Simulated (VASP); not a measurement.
TcB2 under changes of volume

One of the cells (9.147 Å³/atom); the others are scaled copies at fixed shape and fractional positions:

```
CELL_PARAMETERS angstrom
2.90986 0.00000 0.00000
-1.45493 2.52001 0.00000
0.00000 0.00000 7.48455
ATOMIC_POSITIONS crystal
Tc 0.66667 0.33333 0.75000
Tc 0.33333 0.66667 0.25000
B 0.33333 0.66667 0.54795
B 0.66667 0.33333 0.45205
B 0.66667 0.33333 0.04795
B 0.33333 0.66667 0.95205
```

The cell comes from a database or a generator and needn't be the stable form of this composition.

- Program: VASP 6.6.1
- Functional: PBE
- Potentials or basis: VASP PAW PBE potentials, release 64 (Tc_pv, B)
- Cutoff: 520 eV
- k mesh: 11 × 11 × 4
- Occupations: fermi-dirac, width 0.05 eV
- Spin: no spin polarisation

```csv
volume (Å³/atom),energy over the lowest point (meV/atom),pressure (GPa),largest force (eV/Å)
8.430,41.95,24.6,0.052
8.609,?,?,?
8.789,4.90,8.7,0.013
9.147,0.00,-4.2,0.027
9.327,7.71,-9.7,0.047
9.506,21.30,-14.7,0.067
```

**Question.** What does the run at 8.609 Å³/atom give?

**Answer.** Energy over the lowest point 18.99 meV/atom; pressure 16.3 GPa; largest force 0.033 eV/Å.

Worked out: A Birch-Murnaghan fit of order 3 (a polynomial in V^(-2/3)) to the other rows has its minimum at 9.03 Å³/atom with B0 = V·E''(V) = 314 GPa and B' = 4.1 at fixed shape and positions, which overstates the stiffness. It gives 19.03 meV/atom at 8.609 Å³/atom, against the run's 18.99, and -dE/dV = 16.4 GPa, against 16.3.

Energies are extrapolated to zero smearing.

Timing: 6 timed runs behind this (PBE equation of state; inputs of 6 atoms) needed 40 to 45 s of wall time each (median 42 s), on one MPI rank of AMD EPYC 9R45 (Zen 5). Launch command: `mpirun -np 1 vasp_std > vasp.out`. The hosts were shared with other jobs, which can slow a run.
